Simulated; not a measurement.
## MgCl2: all-electron results

```
Mg Cl
1.0
     3.64100    0.00000    0.00000
    -1.82050    3.15320    0.00000
     0.00000    0.00000    5.92700
Mg Cl
1 2
Direct
  0.00000 0.00000 0.00000
  0.33333 0.66667 0.23000
  0.66667 0.33333 0.77000
```

Atom numbers follow the list: Mg1, Cl2, Cl3.

The cell is COD entry 8103685, as deposited and not checked against the literature; nothing was relaxed.

Methods: DFT, PBE, all-electron LAPW, scalar-relativistic; DFT, PBE, PAW with the program's default frozen-core files, scalar-relativistic; DFT, PBE, all-electron PAW with datasets made for the crystal, scalar-relativistic.

For LAPW: a Γ-centred 8×8×4 k mesh, Fermi–Dirac smearing of 0.03 eV, basis error target 0.5 meV/atom, no spin polarisation. PAW takes a cutoff of 420 eV at this cell. The crystal-made all-electron datasets (AE datasets) take a cutoff of 200 eV at this cell. The runs share mesh, smearing and spin set-up. Values come from LAPW unless marked.

* Largest force: 0.00140 Ha/bohr on Cl2
* Volume per atom: 22.68 Å³

(1) Field gradients Vzz (crystal-made datasets): what does the calculation give?

(2) Give the computed value. Stress xx, yy, zz (compression positive).

(3) Give the computed value. Bader charges (from the PAW run).

(4) Löwdin charges (with 0.17 e of the cell spilling out of the atomic basis, so their sizes and signs hang on that basis): what does the calculation give?

(5) Pressure at this cell: what does the calculation give?

(6) Give the computed value. Band gap.

Results:

(1) Mg1 0.33 (η = 0.00), Cl2 -2.47 (η = 0.00) in 10²¹ V/m².

(2) 1.39, 1.39, 1.71 GPa.

(3) Mg1 +1.70, Cl2 -0.85 e.

(4) Mg1 1.48, Cl2 -0.65 e.

(5) 1.50 GPa.

(6) 5.54 eV, direct at Γ.

Time and hardware: 3 timed runs behind this (inputs of 3 atoms) took 8.8 to 13 s of wall time each, on one thread (processor not recorded). The program was a development build.
